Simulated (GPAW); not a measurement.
# TaS2 (P6_3/mmc) in GPAW: notebook

One crystal, TaS2, is run at these levels: AM05, PBE; tasks: relaxation of cell and atoms, single point.

Program: GPAW 26.7.0. These are calculated values, not measurements. Logs are shortened: lines on timing, memory, paths and dates and some standing lists are left out, and cuts for length are marked. The log counts tension as positive stress, the text compression.

### 1 Starting point

Symmetry: P6_3/mmc, No. 194, hexagonal system. The conventional cell has a = 3.339 Å, b = 3.339 Å, c = 12.551 Å, α = 90.00°, β = 90.00°, γ = 120.00°. Around Ta (site symmetry -6m2) lie 6 S at 2.47 Å. Around S (site symmetry 3m) lie 3 Ta at 2.47 Å.

The cell is a database's computed one.

### 2 Relaxation of cell and atoms, AM05, target pressure 10 GPa, at which the enthalpy is minimised

The input, run.py:

```python
from ase import Atoms
from ase.filters import FrechetCellFilter
from ase.io import write
from ase.optimize import FIRE
from ase.units import GPa
from gpaw import GPAW, PW, setup_paths

setup_paths.insert(0, '.')

atoms = Atoms(['Ta', 'Ta', 'S', 'S', 'S', 'S'],
              cell=[[3.3385202152, 0.0, 0.0],
                    [-1.6692601076, 2.8912433174, 0.0],
                    [0.0, 0.0, 12.55107349]],
              scaled_positions=[[0.0, 0.0, 0.75],
                                [0.0, 0.0, 0.25],
                                [0.3333333333, 0.6666666667, 0.37346722],
                                [0.6666666667, 0.3333333333, 0.87346722],
                                [0.6666666667, 0.3333333333, 0.62653278],
                                [0.3333333333, 0.6666666667, 0.12653278]],
              pbc=True)

calc = GPAW(mode=PW(600),
            xc='AM05',
            kpts={'size': (6, 6, 2), 'gamma': True},
            occupations={'name': 'fermi-dirac', 'width': 0.05},
            nbands=45,
            convergence={'density': 1e-06, 'energy': 1e-06, 'eigenstates': 1e-10},
            maxiter=150,
            txt='gpaw.txt')
atoms.calc = calc
opt = FIRE(FrechetCellFilter(atoms, scalar_pressure=10 * GPa), trajectory='relax.traj', logfile='-')
done = opt.run(fmax=0.02, steps=40)
calc.write('gs.gpw')
write('result.traj', atoms)
print('Converged:', done)
print('Cell:', atoms.cell.cellpar().round(4))
print('Volume:', round(atoms.get_volume(), 4))
print(atoms.get_scaled_positions().round(5))
```

Potentials or basis: PAW data sets generated in the run's folder for this functional, pw.

Command:

```sh
$ gpaw-setup -f AM05 S Ta
$ OMP_NUM_THREADS=1 python run.py
```

gpaw.txt:

```text
__  _  _
 | _ |_)|_||  |
 |__||  | ||/\| - 26.7.0

Input parameters:
  mode=PW(ecut=600.0),
  convergence={'density': 1e-06, 'energy': 1e-06, 'eigenstates': 1e-10},
  kpts=MonkhorstPack(size=(6, 6, 2), gamma=True),
  maxiter=150,
  nbands=45,
  occupations=Occupations(name='fermi-dirac', width=0.05),
  xc=XC(name='AM05')

Diagonalizing LCAO Hamiltonian
Converting LCAO to pw mode

            S

       Ta
            S

         S

       Ta
         S
[... 221 lines left out ...]
|         30 |         9.750 |     0.000 |
|         31 |         9.750 |     0.000 |
|        ... |               |           |
|         44 |        18.208 |     0.000 |

No gap
No difference between direct/indirect transitions

Stress tensor  # eV/Ang^3
|         x |        y |        z |
|-----------|----------|----------|
|  0.023193 | 0.000000 | 0.000000 |
| -0.000000 | 0.023193 | 0.000000 |
|  0.000000 | 0.000000 | 0.000387 |

Forces  # eV/Ang
|        x |       y |        z |
|----------|---------|----------|
| -0.00000 | 0.00000 | -0.00000 |  # Ta   0
| -0.00000 | 0.00000 |  0.00000 |  # Ta   1
|  0.00000 | 0.00000 | -0.06429 |  # S    2
|  0.00000 | 0.00000 | -0.06429 |  # S    3
|  0.00000 | 0.00000 |  0.06429 |  # S    4
| -0.00000 | 0.00000 |  0.06429 |  # S    5
[... 230 lines left out ...]
|         30 |         9.873 |     0.000 |
|         31 |         9.873 |     0.000 |
|        ... |               |           |
|         44 |        18.362 |     0.000 |

No gap
No difference between direct/indirect transitions

Stress tensor  # eV/Ang^3
|        x |        y |         z |
|----------|----------|-----------|
| 0.016869 | 0.000000 |  0.000000 |
| 0.000000 | 0.016869 | -0.000000 |
| 0.000000 | 0.000000 | -0.006061 |

Forces  # eV/Ang
|        x |        y |        z |
|----------|----------|----------|
|  0.00000 |  0.00000 |  0.00000 |  # Ta   0
|  0.00000 | -0.00000 | -0.00000 |  # Ta   1
| -0.00000 | -0.00000 |  0.06022 |  # S    2
| -0.00000 | -0.00000 |  0.06020 |  # S    3
| -0.00000 |  0.00000 | -0.06022 |  # S    4
|  0.00000 |  0.00000 | -0.06020 |  # S    5
[... 772 lines left out ...]
         S

       Ta
         S

Atoms  # Å, Bohr magnetons
|   | symbol |         x |         y |         z |    initial magnetic moments |
|---|--------|-----------|-----------|-----------|-----------------------------|
| 0 |     Ta |  0.000000 |  0.000000 |  9.186263 | ( 0.0000,  0.0000,  0.0000) |
| 1 |     Ta | -0.000000 | -0.000000 |  3.062088 | ( 0.0000,  0.0000,  0.0000) |
| 2 |      S | -0.000000 |  1.861076 |  4.607481 | ( 0.0000,  0.0000,  0.0000) |
| 3 |      S |  1.611739 |  0.930538 | 10.731655 | ( 0.0000,  0.0000,  0.0000) |
| 4 |      S |  1.611739 |  0.930538 |  7.640871 | ( 0.0000,  0.0000,  0.0000) |
| 5 |      S | -0.000000 |  1.861076 |  1.516696 | ( 0.0000,  0.0000,  0.0000) |

Unit cell  # Å
| periodic |         x |         y |         z |   lengths |     angles |
|----------|-----------|-----------|-----------|-----------|------------|
|      yes |  3.223477 |  0.000000 | -0.000000 |  3.223477 |  90.000000 |
|      yes | -1.611739 |  2.791613 | -0.000000 |  3.223477 |  90.000000 |
|      yes | -0.000000 | -0.000000 | 12.248352 | 12.248352 | 120.000000 |
[... 746 lines left out ...]
         S

       Ta
         S

Atoms  # Å, Bohr magnetons
|   | symbol |         x |         y |         z |    initial magnetic moments |
|---|--------|-----------|-----------|-----------|-----------------------------|
| 0 |     Ta |  0.000000 |  0.000000 |  8.961283 | ( 0.0000,  0.0000,  0.0000) |
| 1 |     Ta | -0.000000 | -0.000000 |  2.987096 | ( 0.0000,  0.0000,  0.0000) |
| 2 |      S | -0.000000 |  1.816232 |  4.600492 | ( 0.0000,  0.0000,  0.0000) |
| 3 |      S |  1.572903 |  0.908116 | 10.574680 | ( 0.0000,  0.0000,  0.0000) |
| 4 |      S |  1.572903 |  0.908116 |  7.347887 | ( 0.0000,  0.0000,  0.0000) |
| 5 |      S | -0.000000 |  1.816232 |  1.373699 | ( 0.0000,  0.0000,  0.0000) |

Unit cell  # Å
| periodic |         x |         y |         z |   lengths |     angles |
|----------|-----------|-----------|-----------|-----------|------------|
|      yes |  3.145807 |  0.000000 | -0.000000 |  3.145807 |  90.000000 |
|      yes | -1.572903 |  2.724349 |  0.000000 |  3.145807 |  90.000000 |
|      yes |  0.000000 | -0.000000 | 11.948379 | 11.948379 | 120.000000 |
[... 2507 lines left out ...]
Stress tensor  # eV/Ang^3
|         x |         y |         z |
|-----------|-----------|-----------|
| -0.070748 |  0.000000 |  0.000000 |
|  0.000000 | -0.070748 | -0.000000 |
|  0.000000 | -0.000000 | -0.068780 |

Forces  # eV/Ang
|        x |        y |        z |
|----------|----------|----------|
|  0.00000 | -0.00000 |  0.00001 |  # Ta   0
|  0.00000 |  0.0000
[... cut ...]
ions

Stress tensor  # eV/Ang^3
|         x |         y |         z |
|-----------|-----------|-----------|
| -0.058708 |  0.000000 |  0.000000 |
|  0.000000 | -0.058708 |  0.000000 |
|  0.000000 |  0.000000 | -0.065253 |

Forces  # eV/Ang
|        x |       y |        z |
|----------|---------|----------|
| -0.00000 | 0.00000 | -0.00000 |  # Ta   0
|  0.00000 | 0.00000 |  0.00000 |  # Ta   1
|  0.00000 | 0.00000 |  0.02086 |  # S    2
| -0.00000 | 0.00000 |  0.02086 |  # S    3
|  0.00000 | 0.00000 | -0.02086 |  # S    4
|  0.00000 | 0.00000 | -0.02086 |  # S    5
[... 8 lines left out ...]
         S

       Ta
         S

Atoms  # Å, Bohr magnetons
|   | symbol |         x |        y |        z |    initial magnetic moments |
|---|--------|-----------|----------|----------|-----------------------------|
| 0 |     Ta |  0.000000 | 0.000000 | 8.106394 | ( 0.0000,  0.0000,  0.0000) |
| 1 |     Ta | -0.000000 | 0.000000 | 2.702132 | ( 0.0000,  0.0000,  0.0000) |
| 2 |      S | -0.000000 | 1.850779 | 4.269295 | ( 0.0000,  0.0000,  0.0000) |
| 3 |      S |  1.602822 | 0.925390 | 9.673557 | ( 0.0000,  0.0000,  0.0000) |
| 4 |      S |  1.602822 | 0.925390 | 6.539232 | ( 0.0000,  0.0000,  0.0000) |
| 5 |      S | -0.000000 | 1.850779 | 1.134970 | ( 0.0000,  0.0000,  0.0000) |

Unit cell  # Å
| periodic |         x |         y |         z |   lengths |     angles |
|----------|-----------|-----------|-----------|-----------|------------|
|      yes |  3.205643 | -0.000000 | -0.000000 |  3.205643 |  90.000000 |
|      yes | -1.602822 |  2.776169 |  0.000000 |  3.205643 |  90.000000 |
|      yes | -0.000000 |  0.000000 | 10.808526 | 10.808526 | 120.000000 |
[... 1480 lines left out ...]
Forces  # eV/Ang
|        x |        y |        z |
|----------|----------|----------|
|  0.00000 |  0.00000 | -0.00000 |  # Ta   0
|  0.00000 | -0.00000 |  0.00000 |  # Ta   1
| -0.00000 | -0.00000 | -0.01507 |  # S    2
|  0.00000 |  0.00000 | -0.01508 |  # S    3
|  0.00000 |  0.00000 |  0.01507 |  # S    4
|  0.00000 |  0.00000 |  0.01508 |  # S    5

# Writing to gs.gpw (mode='')
```

stdout:

```text
Step          Energy          fmax
FIRE:    0      -36.335827        1.728548
FIRE:    1      -36.407973        1.588303
FIRE:    2      -36.528043        1.321906
FIRE:    3      -36.662765        0.962513
FIRE:    4      -36.790482        0.703449
FIRE:    5      -36.905516        0.713107
[... 26 lines left out ...]
FIRE:   32      -37.448312        0.031179
FIRE:   33      -37.448398        0.015181
Converged: True
Cell: [  3.2001   3.2001  10.8214  90.      90.     120.    ]
Volume: 95.9736
[[0.      0.      0.75   ]
 [0.      0.      0.25   ]
 [0.33333 0.66667 0.39516]
 [0.66667 0.33333 0.89516]
 [0.66667 0.33333 0.60484]
 [0.33333 0.66667 0.10484]]
```

Wall time 27 min (1 thread of Arm Neoverse V1, shared host); peak memory 0.43 GiB.

What came out:

```yaml
Free_energy: -43.4386 eV
Relaxed_volume: 16.00 Å³/atom
Relaxed_cell: a = 3.200 Å, b = 3.200 Å, c = 10.821 Å, α = 90.00°, β = 90.00°, γ = 120.00°
Space_group_after_relaxing_to_0.05_Å: P6_3/mmc (No. 194)
Energy_change_on_relaxing_the_enthalpy_is_what_falls: +73.3 meV/atom
Ionic_steps: 34
Pressure_after_relaxing: 9.9 GPa
Largest_force_after_relaxing: 0.015 eV/Å
Band_gap_on_the_k_mesh: none (metal or under the smearing width)
```

Forces on the atoms (eV/Å):
```
Ta   0.000  0.000  0.000
Ta   0.000  0.000  0.000
S    0.000  0.000 -0.015
S    0.000  0.000 -0.015
S    0.000  0.000  0.015
S    0.000  0.000  0.015
```

Stress tensor (GPa, compression positive):
```
 9.85  0.00  0.00
 0.00  9.85  0.00
 0.00  0.00 10.05
```

Step by step:
| step | energy change (eV) | largest force (eV/Å) | pressure (GPa) | volume (Å³) |
| --- | --- | --- | --- | --- |
| 1 | 0.0000 | 0.0643 | -2.50 | 121.15 |
| 2 | -0.0131 | 0.0602 | -1.48 | 120.20 |
| 3 | -0.0219 | 0.2808 | 0.46 | 118.40 |
| 4 | -0.0054 | 0.5329 | 3.03 | 115.96 |
| 5 | 0.0407 | 0.7161 | 5.73 | 113.13 |
| 6 | 0.1040 | 0.7307 | 7.92 | 110.22 |
| 7 | 0.1778 | 0.5481 | 9.17 | 107.45 |
| 8 | 0.2688 | 0.2613 | 9.48 | 104.92 |
| 9 | 0.3841 | 0.0447 | 9.36 | 102.40 |
| 10 | 0.5079 | 0.2665 | 9.79 | 99.87 |
| 11 | 0.6059 | 0.2752 | 11.17 | 97.40 |
| 12 | 0.6555 | 0.0867 | 13.17 | 95.18 |
| 13 | 0.6628 | 0.1119 | 14.59 | 93.60 |
| 14 | 0.6471 | 0.0276 | 13.66 | 93.11 |
| 15 | 0.6361 | 0.0019 | 13.35 | 93.23 |
| 16 | 0.6158 | 0.0438 | 12.78 | 93.48 |
| 17 | 0.5887 | 0.0984 | 12.03 | 93.83 |
| 18 | 0.5578 | 0.1468 | 11.23 | 94.25 |
| 19 | 0.5261 | 0.1726 | 10.51 | 94.70 |
| 20 | 0.4957 | 0.1652 | 10.00 | 95.15 |
| 21 | 0.4689 | 0.1234 | 9.72 | 95.54 |
| 22 | 0.4450 | 0.0454 | 9.69 | 95.91 |
| 23 | 0.4262 | 0.0539 | 9.87 | 96.24 |
| 24 | 0.4262 | 0.0513 | 9.86 | 96.24 |
| 25 | 0.4263 | 0.0463 | 9.84 | 96.23 |
| 26 | 0.4264 | 0.0393 | 9.81 | 96.23 |
| 27 | 0.4267 | 0.0306 | 9.79 | 96.22 |
| 28 | 0.4272 | 0.0209 | 9.76 | 96.21 |
| 29 | 0.4279 | 0.0108 | 9.73 | 96.19 |
| 30 | 0.4290 | 0.0014 | 9.72 | 96.17 |
| 31 | 0.4306 | 0.0074 | 9.72 | 96.14 |
| 32 | 0.4328 | 0.0140 | 9.75 | 96.09 |
| 33 | 0.4359 | 0.0171 | 9.81 | 96.04 |
| 34 | 0.4399 | 0.0151 | 9.92 | 95.97 |

Final structure:
```xyz
6
Lattice="3.2001 0.0000 0.0000 -1.6001 2.7714 0.0000 0.0000 0.0000 10.8214" Properties=species:S:1:pos:R:3 pbc="T T T"
Ta    0.0000    0.0000    8.1160
Ta    0.0000    0.0000    2.7053
S     0.0000    1.8476    4.2762
S     1.6001    0.9238    9.6869
S     1.6001    0.9238    6.5452
S     0.0000    1.8476    1.1345
```

Levels at points of the mesh, in eV from the Fermi level:
```tsv
k point	band 22	band 23	band 24	band 25	band 26	band 27
(0.00, 0.00, 0.00)	-1.21	-1.21	0.19	0.73	1.99	2.95
(0.00, 0.00, 0.50)	-1.28	-1.28	-1.28	1.69	1.69	2.95
(0.50, 0.50, 0.00)	-1.85	-0.82	-0.82	-0.51	-0.28	3.61
(0.50, 0.50, 0.50)	-2.16	-1.29	-1.29	-0.25	-0.25	3.90
```

Caveat: the k mesh is coarse (spacing up to 0.36 Å⁻¹), so the values aren't converged; the real-space grid changes only in steps as the cell moves; the volume moved by over 15 % at a fixed basis, so the end points are rough; this functional lacks dispersion, which binds the layers, so the pressure and a relaxed spacing across them are unreliable. Spin-orbit coupling is left out, which matters for the levels of Ta.

### 3 Single point, PBE

The input, run.py:

```python
from ase.dft.bandgap import bandgap
from ase.io import write
from ase.spacegroup import crystal
from ase.units import GPa
from gpaw import GPAW, PW

# Ta 2b
# S 4f
atoms = crystal(['Ta', 'S'],
                basis=[[0.0, 0.0, 0.75],
                       [0.3333333333, 0.6666666667, 0.37346722]],
                spacegroup=194, setting=1,  # P6_3/mmc
                cellpar=[3.33852022, 3.33852022, 12.55107349, 90.0, 90.0, 120.0],
                primitive_cell=True)

calc = GPAW(mode=PW(600),
            xc='PBE',
            kpts={'size': (5, 5, 2), 'gamma': True},
            occupations={'name': 'fermi-dirac', 'width': 0.05},
            nbands=45,
            convergence={'density': 1e-05, 'energy': 1e-05},
            maxiter=75,
            txt='gpaw.txt')
atoms.calc = calc
energy = atoms.get_potential_energy()
forces = atoms.get_forces()
stress = atoms.get_stress()
calc.write('gs.gpw')
write('result.traj', atoms)
print(f'Energy: {energy:.6f} eV')
print('Forces (eV/A):')
print(forces.round(4))
print('Stress (GPa):', (stress / GPa).round(3))
print('Fermi level:', round(calc.get_fermi_level(), 4), 'eV')
print(f'Gap: {bandgap(calc)[0]:.4f} eV, direct: {bandgap(calc, direct=True)[0]:.4f} eV')
```

Potentials or basis: GPAW PAW data sets (gpaw-data 1.2.1), pw.

Command:

```sh
$ OMP_NUM_THREADS=1 python run.py
```

Run time: 19 s. Hardware: 1 thread of INTEL XEON PLATINUM 8581C at 2.30GHz (Emerald Rapids), shared host; peak memory 0.22 GiB.

The run converged. Its results:

| Property | Result |
| --- | --- |
| Free energy | -42.5266 eV |
| Pressure | 1.5 GPa |
| Largest force | 0.180 eV/Å |
| Band gap on the k mesh | none (metal or under the smearing width) |

Forces on the atoms (eV/Å):
```
Ta   0.000  0.000  0.000
Ta   0.000  0.000  0.000
S    0.000  0.000  0.180
S    0.000  0.000  0.180
S    0.000  0.000 -0.180
S    0.000  0.000 -0.180
```

Stress tensor (GPa, compression positive):
```
1.06 0.00 0.00
0.00 1.06 0.00
0.00 0.00 2.52
```

Levels at points of the mesh, in eV from the Fermi level:
```csv
k point,band 22,band 23,band 24,band 25,band 26,band 27
"(0.00, 0.00, 0.00)",-1.50,-1.50,-0.60,0.58,1.47,3.02
"(0.00, 0.00, 0.50)",-1.51,-1.51,-1.51,1.18,1.18,3.06
```

Caveat: the k mesh is coarse (spacing up to 0.43 Å⁻¹), so the values aren't converged; this functional lacks dispersion, which binds the layers, so the pressure and a relaxed spacing across them are unreliable. Spin-orbit coupling is left out, which matters for the levels of Ta.
